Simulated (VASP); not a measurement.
# HfH2 (I4/mmm) in VASP: notebook

The runs below take HfH2 through single point, with PBE, vdW-DF, PBEsol.

All numbers are computed with VASP 6.6.1; they aren't measurements. Logs are shortened: lines on timing, memory, paths and dates and some standing lists are left out, and cuts for length are marked.

**1. Starting point**

Symmetry: I4/mmm, No. 139, tetragonal system. Conventional cell: a = 3.478 Å, b = 3.478 Å, c = 4.361 Å, α = 90.00°, β = 90.00°, γ = 90.00°. Around Hf (site symmetry 4/mmm) lie 8 H at 2.05 Å. H (site symmetry -4m2) is surrounded by 4 Hf at 2.05 Å and 2 H at 2.18 Å.

**2. Single point, PBE (volume scaled by 1.15)**

Contents of run.py:

```python
from ase import Atoms
from ase.calculators.vasp import Vasp
from ase.dft.bandgap import bandgap

atoms = Atoms(
    ['Hf', 'H', 'H'],
    cell=[[-1.821932133, 1.821932133, 2.2844870707], [1.821932133, -1.821932133, 2.2844870707], [1.821932133, 1.821932133, -2.2844870707]],
    scaled_positions=[[0.0, 0.0, 0.0], [0.25, 0.75, 0.5], [0.75, 0.25, 0.5]],
    pbc=True,
)
calc = Vasp(
    directory='calc',
    xc='pbe',
    pp='PBE',
    setups='recommended',
    prec='Accurate',
    encut=520,
    ediff=1e-06,
    ismear=0,
    sigma=0.05,
    lreal=False,
    lasph=True,
    nelm=100,
    algo='Normal',
    isif=2,
    lwave=False,
    lcharg=False,
    kpts=[11, 11, 11],
    gamma=True,
    nbands=13,
)
atoms.calc = calc

print('energy (eV):', atoms.get_potential_energy())
print('free energy (eV):', atoms.get_potential_energy(force_consistent=True))
print('forces (eV/A):')
print(atoms.get_forces())
print('stress (eV/A^3, Voigt):', atoms.get_stress())
print('Fermi level (eV):', calc.get_fermi_level())
gap, top, bottom = bandgap(calc)
print('band gap (eV):', gap, 'from (spin, k, band)', top, 'to', bottom)
```

Potentials or basis: VASP PAW PBE potentials, release 64 (Hf_pv, H).

On the command line:

```console
> python run.py
```

The log of the run:

```text
energy (eV): -17.9009979
free energy (eV): -17.90140107
forces (eV/A):
[[ 0. -0.  0.]
 [ 0.  0. -0.]
 [-0. -0.  0.]]
stress (eV/A^3, Voigt): [ 0.10525679  0.10525679  0.09852826 -0.         -0.         -0.        ]
Fermi level (eV): 4.52464531
band gap (eV): 0.0 from (spin, k, band) (None, None, None) to (None, None, None)
```

OUTCAR:

```text
ENCUT = 520.000000
   EDIFF = 1.00e-06
   GGA = PE
   PREC = Accurate
   ISIF = 2
   ISMEAR = 0
   NELM = 100
   LASPH = .TRUE.
   LREAL = .FALSE.

 ion  position               nearest neighbor table
   1  0.000  0.000  0.000-   2 2.15   3 2.15   2 2.15   3 2.15   3 2.15   2 2.15   3 2.15   2 2.15

   2  0.250  0.750  0.500-   1 2.15   1 2.15   1 2.15   1 2.15
   3  0.750  0.250  0.500-   1 2.15   1 2.15   1 2.15   1 2.15

  LATTYP: Found a body centered tetragonal cell.
 ALAT       =     3.6438642660
 C/A-ratio  =     1.2538815411

  Lattice vectors:

 A1 = (  -1.8219321330,   1.8219321330,   2.2844870707)
 A2 = (   1.8219321330,  -1.8219321330,   2.2844870707)
 A3 = (   1.8219321330,   1.8219321330,  -2.2844870707)

Analysis of symmetry for initial positions (statically):
=====================================================================
 Subroutine PRICEL returns:
 Original cell was already a primitive cell.

 Routine SETGRP: Setting up the symmetry group for a
 body centered tetragonal supercell.

 Subroutine GETGRP returns: Found 16 space group operations
 (whereof 16 operations were pure point group operations)
 out of a pool of 16 trial point group operations.

The static configuration has the point symmetry D_4h.

Analysis of symmetry for dynamics (positions and initial velocities):
=====================================================================
 Subroutine PRICEL returns:
 Original cell was already a primitive cell.

 Routine SETGRP: Setting up the symmetry group for a
 body centered tetragonal supercell.

 Subroutine GETGRP returns: Found 16 space group operations
 (whereof 16 operations were pure point group operations)
 out of a pool of 16 trial point group operations.

The dynamic configuration has the point symmetry D_4h.

 Subroutine INISYM returns: Found 16 space group operations
 (whereof 16 operations are pure point group operations),
 and found     1 'primitive' translations

----------------------------------------------------------------------------------------

                                     Primitive cell

  volume of cell :      30.3328

  direct lattice vectors                    reciprocal lattice vectors
    -1.821932133  1.821932133  2.284487071     0.000000000  0.274433932  0.218867511
     1.821932133 -1.821932133  2.284487071     0.274433932  0.000000000  0.218867511
     1.821932133  1.821932133 -2.284487071     0.274433932  0.274433932  0.000000000

  length of vectors
     3.443509049  3.443509049  3.443509049     0.351022750  0.351022750  0.388108189

  position of ions in fractional coordinates (direct lattice)
     0.000000000  0.000000000  0.000000000
     0.250000000  0.750000000  0.500000000
     0.750000000  0.250000000  0.500000000

  ion indices of the primitive-cell ions
   primitive index   ion index
                 1           1
                 2           2
                 3           3

----------------------------------------------------------------------------------------

 KPOINTS: KPOINTS created by Atomic Simulation Env

Automatic generation of k-mesh.
 Grid dimensions read from file:
 generate k-points for:   11   11   11

 Generating k-lattice:

  Cartesian coordinates                     Fractional coordinates (reciprocal lattice)
[... 45 lines left out ...]
   dimension x,y,z NGX =    28 NGY =   28 NGZ =   28
   dimension x,y,z NGXF=    56 NGYF=   56 NGZF=   56
   ions per type =               1   2
   NGX,Y,Z   is equivalent  to a cutoff of  13.52, 13.52, 13.52 a.u.
   NGXF,Y,Z  is equivalent  to a cutoff of  27.04, 27.04, 27.04 a.u.
 SYSTEM =  unknown system
   PREC   = accura    normal or accurate (medium, high low for compatibility)
   ISTART =      0    job   : 0-new  1-cont  2-samecut
   ICHARG =      2    charge: 1-file 2-atom 10-const
   ISPIN  =      1    spin polarized calculation?
   LNONCOLLINEAR =      F non collinear calculations
   LSORBIT =      F    spin-orbit coupling
   LASPH  =      T    aspherical Exc in radial PAW
   ENCUT  =  520.0 eV  38.22 Ry    6.18 a.u.   6.40  6.40  6.40*2*pi/ulx,y,z
   NELM   =    100;   NELMIN=  2; NELMDL= -5     # of ELM steps
   EDIFF  = 0.1E-05   stopping-criterion for ELM
   LREAL  =      F    real-space projection
   EDIFFG = 0.1E-04   stopping-criterion for IOM
   NSW    =      0    number of steps for IOM
   IBRION =     -1    ionic relax: 0-MD 1-quasi-New 2-CG
   NFREE  =      0    steps in history (QN), initial steepest desc. (CG)
   ISIF   =      2    stress and relaxation
   ISYM   =      2    0-nonsym 1-usesym 2-fastsym
   POTIM  = 0.5000    time-step for ionic-motion
   TEBEG  =    0.0;   TEEND  =   0.0 temperature during run
   PSTRESS=    0.0 pullay stress
   NELECT =      12.0000    total number of electrons
   NUPDOWN=      -1.0000    fix difference up-down
   EMIN   =  10.00;   EMAX   =-10.00  energy-range for DOS
   EFERMI =   0.00;   METHOD = LEGACY
   ISMEAR =     0;   SIGMA  =   0.05  broadening in eV -4-tet -1-fermi 0-gaus
   EFERMI_NEDOS =   21; number of points for ismear=-14 and -15
   IALGO  =     38    algorithm
   IMIX   =      4    mixing-type and parameters
     AMIX     =   0.40;   BMIX     =  1.00
     AMIX_MAG =   1.60;   BMIX_MAG =  1.00
  volume/ion in A,a.u.               =      10.11        68.23
  Fermi-wavevector in a.u.,A,eV,Ry     =   1.201796  2.271066 19.651092  1.444314
  Thomas-Fermi vector in A             =   2.337595
   LORBIT       =      0    0 simple, 1 ext, 2 COOP (PROOUT), +10 PAW based schemes
   GGA     = PE    functional components
   LHFCALC =     F    Hartree Fock is set to
   AEXX    =    0.0000 exact exchange contribution
   IVDW    =     0    specifies the selected vdW correction
   LEPSILON=     F    determine dielectric tensor
   LRPA    =     F    only Hartree local field effects (RPA)
 non-spin polarized calculation
 Gauss-broadening in eV      SIGMA  =   0.05
  energy-cutoff  :      520.00
  volume of cell :       30.33
 maximum number of plane-waves:       837
 NGX is ok and might be reduce to    28
   NGX = 13   NGY = 13   NGZ = 13

 number of electron      12.0000001 magnetization

 Free energy of the ion-electron system (eV)
  ---------------------------------------------------
  ext. energy  EPLUGINS =         0.00000000
  ---------------------------------------------------
  free energy    TOTEN  =       -17.90140107 eV

  energy without entropy =      -17.90059473  energy(sigma->0) =      -17.90099790

 E-fermi :   4.5246     XC(G=0): -10.7805

 val. band max:        4.4438607328   @ k =  -0.1818   0.0909   0.0000
 cond. band min:       4.5265617239   @ k =  -0.0909  -0.1818   0.0909
 fundamental gap:      0.0827009911
 Fermi energy:         4.5246453127

 k-point     1 :       0.0000    0.0000    0.0000
  band No.  band energies     occupation
      1     -26.9816      2.00000
      2     -26.9816      2.00000
      3     -26.9345      2.00000
      4      -6.0261      2.00000
      5       3.0407      2.00000
      6       4.0854      2.00000
      7       4.0854      2.00000
      8       4.7989      0.00000
      9       6.0328      0.00000
     10       7.1628      0.00000
     11      14.6492      0.00000
     12      15.6484      0.00000
     13      15.6484      0.00000
[... 354 lines left out ...]
  band No.  band energies     occupation
      1     -27.0802      2.00000
      2     -26.9989      2.00000
      3     -26.9718      2.00000
      4      -5.0994      2.00000
      5       0.5294      2.00000
      6       4.7911      0.00000
      7       4.8698      0.00000
      8       5.2524      0.00000
      9       7.1588      0.00000
     10       7.6395      0.00000
     11      13.1124      0.00000
     12      15.6393      0.00000
     13      16.3930      0.00000

 [... further k-points ...]

------------------------ aborting loop because EDIFF is reached ----------------------------------------

  FORCE on cell =-STRESS in cart. coord.  units (eV):
  Direction    XX          YY          ZZ          XY          YZ          ZX
  --------------------------------------------------------------------------------------
  -------------------------------------------------------------------------------------
  Total       -3.1927361     -3.1927361     -2.9886407      0.0000000      0.0000000      0.0000000
  in kB     -168.6399694   -168.6399694   -157.8596732      0.0000000      0.0000000      0.0000000
  external PRESSURE =    -165.0465373 kB  Pullay stress =       0.0000000 kB

 VOLUME and BASIS-vectors are now :
 -----------------------------------------------------------------------------
  energy-cutoff  :      520.00
  volume of cell :       30.33
      direct lattice vectors                 reciprocal lattice vectors
    -1.821932133  1.821932133  2.284487071     0.000000000  0.274433932  0.218867511
     1.821932133 -1.821932133  2.284487071     0.274433932  0.000000000  0.218867511
     1.821932133  1.821932133 -2.284487071     0.274433932  0.274433932  0.000000000

 POSITION                                       TOTAL-FORCE (eV/Angst)
 -----------------------------------------------------------------------------------
      0.00000      0.00000      0.00000         0.000000     -0.000000      0.000000
      1.82193     -0.00000      1.14224         0.000000      0.000000     -0.000000
     -0.00000      1.82193      1.14224        -0.000000     -0.000000      0.000000
 -----------------------------------------------------------------------------------
    total drift:                               -0.000000     -0.000000      0.000000

  FREE ENERGIE OF THE ION-ELECTRON SYSTEM (eV)
  ---------------------------------------------------
  free  energy   TOTEN  =       -17.9014010676 eV

  energy  without entropy=      -17.9005947284  energy(sigma->0) =      -17.90099790
```

INCAR:

```text
ENCUT = 520.000000
SIGMA = 0.050000
EDIFF = 1.00e-06
ALGO = Normal
GGA = PE
PREC = Accurate
ISIF = 2
ISMEAR = 0
NBANDS = 13
NELM = 100
LASPH = .TRUE.
LCHARG = .FALSE.
LWAVE = .FALSE.
LREAL = .FALSE.
```

Wall time 24 s (1 thread of Intel Xeon 6975P-C (Granite Rapids), shared host); peak memory 0.19 GiB.

Results:

```
Free energy            : -17.9014 eV
Pressure               : -16.5 GPa
Band gap on the k mesh : none (metal or under the smearing width)
```

**3. Single point, vdW-DF (atoms moved at random, drawn with an rms of 0.05 Å)**

Contents of INCAR:

```
PREC = Accurate
ENCUT = 500
EDIFF = 1E-6
ISMEAR = -1
SIGMA = 0.05
LREAL = False
LASPH = True
NELM = 60
ALGO = Normal
ISIF = 2
LWAVE = False
LCHARG = False
GGA = RE
LUSE_VDW = True
AGGAC = 0.0
NBANDS = 10
```

Contents of KPOINTS:

```
regular mesh
0
Gamma
  11 11 11
```

Contents of POSCAR:

```
HfH2
1.0
   -1.7390000000      1.7390000000      2.1805000000
    1.7390000000     -1.7390000000      2.1805000000
    1.7390000000      1.7390000000     -2.1805000000
Hf H
1 2
Cartesian
    0.0024241660     -0.0308116020     -0.0099692460
    1.7004185460      0.0187498980      1.1220634950
   -0.0551975990      1.7023610090      1.0893625365
```

Potentials or basis: VASP PAW PBE potentials, release 54 (Hf, H).

On the command line:

```console
> cat potpaw_PBE.54/Hf/POTCAR potpaw_PBE.54/H/POTCAR > POTCAR
> mpirun -np 1 vasp_std > vasp.out
```

Wall time 49 s (1 thread of Intel Xeon 6975P-C (Granite Rapids), shared host); peak memory 0.43 GiB.

It converged, with:

| Item | Value |
| --- | --- |
| Free energy | -15.4356 eV |
| Pressure | 3.4 GPa |
| Largest force | 0.493 eV/Å |
| Band gap on the k mesh | none (metal or under the smearing width) |

Forces on the atoms (eV/Å):
```
Hf  -0.360  0.202  0.270
H    0.114 -0.278 -0.246
H    0.246  0.076 -0.024
```

Stress tensor (GPa, compression positive):
```
 2.73  0.05 -0.70
 0.05  4.16  1.73
-0.70  1.73  3.20
```

Levels at points of the mesh, in eV from the Fermi level:
```
           k point  band 1  band 2  band 3  band 4  band 5  band 6
(0.00, 0.00, 0.00)  -11.34   -2.00   -0.48   -0.34    0.42    1.74
```

Caveat: the PAW data sets were made with another functional, which shifts forces and pressure a little. The run has no spin-orbit coupling, so splittings on Hf are missing.

**4. Single point, PBE**

Contents of INCAR:

```
ALGO = Normal
EDIFF = 1E-7
ENCUT = 450
GGA = PE
ISIF = 2
ISMEAR = 0
LASPH = True
LCHARG = False
LREAL = False
LWAVE = False
NBANDS = 14
NELM = 60
PREC = Accurate
SIGMA = 0.02
```

Contents of KPOINTS:

```
k-points
0
Gamma
  6 6 6
```

Contents of POSCAR:

```
HfH2
1.0
   -1.7390000000      1.7390000000      2.1805000000
    1.7390000000     -1.7390000000      2.1805000000
    1.7390000000      1.7390000000     -2.1805000000
Hf H
1 2
Direct
    0.0000000000      0.0000000000      0.0000000000
    0.2500000000      0.7500000000      0.5000000000
    0.7500000000      0.2500000000      0.5000000000
```

Potentials or basis: VASP PAW PBE potentials, release 64 (Hf_sv_GW, H_GW).

On the command line:

```console
> cat potpaw_PBE.64/Hf_sv_GW/POTCAR potpaw_PBE.64/H_GW/POTCAR > POTCAR
> mpirun -np 1 vasp_std > vasp.out
```

Run time: 11 s. Hardware: 1 thread of Intel Xeon Platinum 8259CL at 2.50GHz (Skylake/Cascade Lake), shared host; peak memory 0.15 GiB.

It converged, with:

* Free energy: -20.9321 eV
* Pressure: -2.0 GPa
* Band gap on the k mesh: none (metal or under the smearing width)

Stress tensor (GPa, compression positive):
```
-1.21  0.00  0.00
 0.00 -1.21  0.00
 0.00  0.00 -3.65
```

Levels at points of the mesh, in eV from the Fermi level:
```csv
k point,band 4,band 5,band 6,band 7,band 8,band 9,band 10,band 11
"(0.00, 0.00, 0.00)",-31.04,-11.37,-1.43,-0.55,-0.55,0.27,1.77,3.10
"(0.50, 0.00, 0.00)",-31.09,-8.51,-5.36,-0.89,0.49,3.71,4.45,4.72
"(0.50, 0.50, 0.00)",-31.19,-6.76,-5.91,-4.20,3.86,4.06,5.16,6.31
"(0.50, 0.50, 0.50)",-31.35,-7.82,-4.53,-3.88,4.46,4.58,4.58,5.48
```

Caveat: the k mesh is coarse (spacing up to 0.43 Å⁻¹), so the values aren't converged. Spin-orbit coupling is left out, which matters for the levels of Hf.

**5. Single point, PBEsol**

Contents of INCAR:

```
PREC = Accurate
ENCUT = 900
EDIFF = 1E-8
ISMEAR = 1
SIGMA = 0.1
LREAL = False
LASPH = True
NELM = 100
ALGO = Normal
ISIF = 2
LWAVE = False
LCHARG = False
GGA = PS
NBANDS = 13
ADDGRID = False
```

Contents of KPOINTS:

```
Automatic mesh
0
Gamma
  16 16 16
```

POSCAR is that of step 4.

Potentials or basis: VASP PAW PBE potentials, release 64 (Hf_pv, H_s).

On the command line:

```console
> cat potpaw_PBE.64/Hf_pv/POTCAR potpaw_PBE.64/H_s/POTCAR > POTCAR
> mpirun -np 1 vasp_std > vasp.out
```

Wall time 74 s (1 thread of Intel Xeon 6975P-C (Granite Rapids), shared host); peak memory 0.4 GiB.

It converged, with:

- Free energy: -18.8407 eV
- Pressure: -5.6 GPa
- Band gap on the k mesh: none (metal or under the smearing width)

Stress tensor (GPa, compression positive):
```
-5.20  0.00  0.00
 0.00 -5.20  0.00
 0.00  0.00 -6.41
```

Levels at points of the mesh, in eV from the Fermi level:
| k point | band 3 | band 4 | band 5 | band 6 | band 7 | band 8 | band 9 | band 10 |
| --- | --- | --- | --- | --- | --- | --- | --- | --- |
| (0.00, 0.00, 0.00) | -30.91 | -11.30 | -1.28 | -0.52 | -0.52 | 0.27 | 1.81 | 3.15 |
| (0.50, 0.00, 0.00) | -30.96 | -8.40 | -5.22 | -0.86 | 0.51 | 3.74 | 4.52 | 4.77 |
| (0.50, 0.50, 0.00) | -31.07 | -6.63 | -5.77 | -4.17 | 3.88 | 4.11 | 5.22 | 6.31 |
| (0.50, 0.50, 0.50) | -31.23 | -7.70 | -4.37 | -3.85 | 4.52 | 4.64 | 4.64 | 5.50 |

Caveat: the PAW data sets were made with another functional, which shifts forces and pressure a little.

**6. The reference run**

An earlier run on the cell as given: functional PBE; potentials or basis VASP PAW PBE potentials, release 64 (Hf_pv, H); cutoff 520 eV; k mesh 11 × 11 × 11; occupations fermi-dirac, width 0.05 eV; no spin polarisation.

- Pressure: -1.3 GPa
- Band gap on the k mesh: none (metal or under the smearing width)

**7. The runs side by side**

| level | potentials or basis | cell | k mesh | cutoff (eV) | smearing | mesh quality | gap on the mesh (eV) | pressure (GPa) |
| --- | --- | --- | --- | --- | --- | --- | --- | --- |
| PBE | VASP PAW PBE potentials, release 64 (Hf_pv, H) | volume scaled by 1.15 | 11 × 11 × 11 | 520 | gaussian 0.05 eV | not flagged | none | -16.5 |
| vdW-DF | VASP PAW PBE potentials, release 54 (Hf, H) | atoms moved at random, drawn with an rms of 0.05 Å | 11 × 11 × 11 | 500 | fermi-dirac 0.05 eV | not flagged | none | 3.4 |
| PBE | VASP PAW PBE potentials, release 64 (Hf_sv_GW, H_GW) | as given | 6 × 6 × 6 | 450 | gaussian 0.02 eV | coarse | none | -2.0 |
| PBEsol | VASP PAW PBE potentials, release 64 (Hf_pv, H_s) | as given | 16 × 16 × 16 | 900 | methfessel-paxton 0.1 eV | not flagged | none | -5.6 |
| PBE | VASP PAW PBE potentials, release 64 (Hf_pv, H) | as given | 11 × 11 × 11 | 520 | fermi-dirac 0.05 eV | not flagged | none | -1.3 |

Alike in all rows: task single point; no spin polarisation.

Caveats: some runs use coarse meshes; the PAW data sets were made with another functional, which shifts forces and pressure a little (some runs).

Absolute energies hang on the potentials; compare differences alone.
